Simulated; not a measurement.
# A point defect in ZnO

These are results of DFT PBE, scalar-relativistic, plane waves, PAW, not measurements. Settings: 420 eV cutoff, 2×2×2 k-mesh, shifted by half a step, Gaussian smearing of 0.01 eV, collinear spin in charge 0 alone.

Host crystal, relaxed:

```
Zn O
1.0
     3.27939    0.00000    0.00000
    -1.63970    2.84004    0.00000
     0.00000    0.00000    5.29323
Zn O
2 2
Direct
  0.66667 0.33333 0.50060
  0.33333 0.66667 0.00060
  0.66667 0.33333 0.87971
  0.33333 0.66667 0.37971
```

Supercell of 36 atoms, rows in host cell vectors: -2 -1 1; 1 -1 1; 1 2 1. Atoms relax at the host's cell from a start displaced at random by 0.05 Å near the defect, so other minima may exist. The cell is small, so energies carry finite-size errors of tenths of an eV. The host's Kohn–Sham gap is 0.74 eV. Atoms are taken from and returned to the elements' standard states. Charged cells are corrected for image charges with the computed static dielectric tensor (mean 10.9) and aligned with the host's potential at far atoms (alignment terms reach 0.22 eV). No band-filling term is added, and the Fermi level counts from the host's valence band top.

The defect is a foreign atom on an O site at (0.667, 0.333, 0.880) of the host cell.

```json
{"charge": "+1", "E_f at the valence band top (eV)": "4.61", "over the neutral state (eV)": "0.07", "moment (μB)": "0.00", "largest move (Å)": "0.05", "atoms near the site": "1 Zn at 1.95 Å, 3 Zn at 1.97 Å"}
{"charge": "0", "E_f at the valence band top (eV)": "4.54", "over the neutral state (eV)": "0.00", "moment (μB)": "1.00", "largest move (Å)": "0.06", "atoms near the site": "1 Zn at 1.95 Å, 2 Zn at 1.96 Å, 1 Zn at 1.97 Å"}
{"charge": "-1", "E_f at the valence band top (eV)": "5.05", "over the neutral state (eV)": "0.51", "moment (μB)": "0.00", "largest move (Å)": "0.08", "atoms near the site": "3 Zn at 1.92 Å, 1 Zn at 1.93 Å"}
```

Among the charges computed the stable one is 0 at the valence band top, changing to -1 at 0.51 eV. In charge +1 the extra carrier would gain by moving to a band edge of the host, so it isn't bound in the gap. In charge +1, 0 the cell has partly filled bands: a level of the defect may be part filled, the carrier may sit in the host's bands, or levels may cross between the k points, so transitions that involve it are doubtful.

Which element is it? Judge by the nearest distance in charge 0 and covalent radii.
A. Nb
B. N
C. Ru
D. Ba
E. Ge

B. The nearest neighbour is Zn at 1.95 Å, and the summed covalent radii with Zn are 3.37 Å for Ba, 2.42 Å for Ge, 1.93 Å for N, 2.86 Å for Nb, 2.68 Å for Ru, so N fits best. Bonds can miss such sums by a tenth of an ångström or more.

Cost: 7 of the runs behind this (inputs of 2 to 36 atoms) needed 4 s to 2.6 min of wall time each (median 33 s), on 1 to 4 threads of Intel Xeon 6975P-C (Granite Rapids), where recorded. Among them: PBE single point, 4.3 s on 4 threads; PBE relaxation (3 runs), 33 s to 2.6 min each on 4 threads. Launch command of the longest: `dft run input.yaml --threads 4 --pin off --max-ram 10240MiB --backend cpu --events-out ev --progress --plain --runs-dir out`. This isn't a like-for-like benchmark. Some machines were shared, so the times are rough. The program was a development build.
